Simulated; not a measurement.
# SnSeS: the effect of target pressure

The system is SnSeS.

```
Sn Se S
1.0
     3.76020    0.00000    0.00000
    -1.88010    3.25643    0.00000
     0.00000    0.00000    6.36403
Sn Se S
1 1 1
Direct
  0.33333 0.66667 0.00765
  0.00000 0.00000 0.75771
  0.66667 0.33333 0.23464
```

The cell comes from a database or a generator and needn't be the stable form of this composition.

Alike in all runs:

- Program: an electronic-structure code
- Task: relaxation of cell and atoms
- Functional: PBEsol
- Potentials or basis: all-electron LAPW, scalar-relativistic
- Basis error allowed: 0.002 eV/atom
- k mesh: 8 × 8 × 4
- Occupations: fermi-dirac, width 0.05 eV
- Spin: no spin polarisation

Each run relaxes the cell or the atoms first.

```tsv
target pressure	relaxed volume (Å³/atom)
0 GPa	24.59
5 GPa	21.47
10 GPa	20.09
20 GPa	18.43
30 GPa	?
```

Question: What does the run with target pressure 30 GPa give?

Answer: Relaxed volume 17.30 Å³/atom.

Worked out: In Murnaghan's law V^(-B') rises as a straight line in P. The other rows fit best with B' = 6.6, V0 = 24.60 Å³/atom and B0 = 23 GPa, which gives 17.47 Å³/atom at 30 GPa, against the run's 17.30.

Caveats: this functional lacks dispersion, which binds the layers, so the pressure and a relaxed spacing across them are unreliable; the volume moved by over 15 % (some runs).

Timing: 5 timed runs behind this (PBEsol cell relaxation; inputs of 3 atoms) needed 2.9 to 4.6 min of wall time each (median 3.6 min), on 2 threads of Intel Xeon at 2.5 GHz (Skylake/Cascade Lake). Launch command: `dft run input.yaml --threads 2 --pin off --max-ram 8192MiB --backend cpu --events-out ev --progress --plain --runs-dir out`. The hosts were shared, so the times are rough. The program was a development build.
